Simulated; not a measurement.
## CsMg3: what symmetry allows forces and stress to be

```
CELL_PARAMETERS angstrom
4.01904 0.00000 0.00000
0.00000 4.79941 0.00000
0.00000 0.00000 9.00494
ATOMIC_POSITIONS crystal
Cs 0.50000 0.00000 0.13412
Mg 0.00000 0.00000 0.66032
Mg 0.00000 0.50000 0.46147
Mg 0.50000 0.50000 0.74410
```

Method: DFT PBEsol, scalar-relativistic, plane waves, PAW.

Cutoff 420 eV; k points 12×10×6 on the computed 4-atom cell (Γ-centred); Gaussian smearing, width 0.10 eV; no spin polarisation.

This distorted cell has space group Pmm2, with 4 operations.

Without a calculation: in which directions can each atom feel a force?

A force must be left unchanged by every operation that keeps its atom in place, so it lies in the space that those operations leave fixed. Atoms that the group maps onto each other feel forces of one size.
```
atom site symmetry operations at the site equivalent to atom allowed force (Cartesian)
 Cs1            mm2                       4                   1   along (0.00, 0.00, 1.00)
 Mg2            mm2                       4                   2   along (0.00, 0.00, 1.00)
 Mg3            mm2                       4                   3   along (0.00, 0.00, 1.00)
 Mg4            mm2                       4                   4   along (0.00, 0.00, 1.00)
```

That leaves 4 independent force components of 12, tied by 1 condition that the forces sum to zero, so 3 remain. A relaxation in this cell that keeps the symmetry moves the atoms in these directions alone.

And the stress tensor?

It must be invariant under the point group, which leaves 3 independent components: yz, xz, xy vanish.

Do the computed values obey this?

Yes. Forces (eV/Å):
```
Cs1  0.000  0.000  0.053
Mg2  0.000  0.000  0.241
Mg3  0.000  0.000 -0.125
Mg4  0.000  0.000 -0.169
```

Stress (GPa, compression positive, xx yy zz yz xz xy): -1.95 -0.12 -1.45 0.00 0.00 0.00. The program imposes the same operations on density, forces and stress, so this confirms the analysis and is no independent test of the calculation.

Cost: the PBEsol single point behind this (4 atoms in its input) took 37 s of wall time on one thread (processor not recorded). Command: `dft run input.yaml --threads 1 --pin off --max-ram 1331MiB --backend cpu --events-out ev --progress --plain --runs-dir out`. The program was a development build.
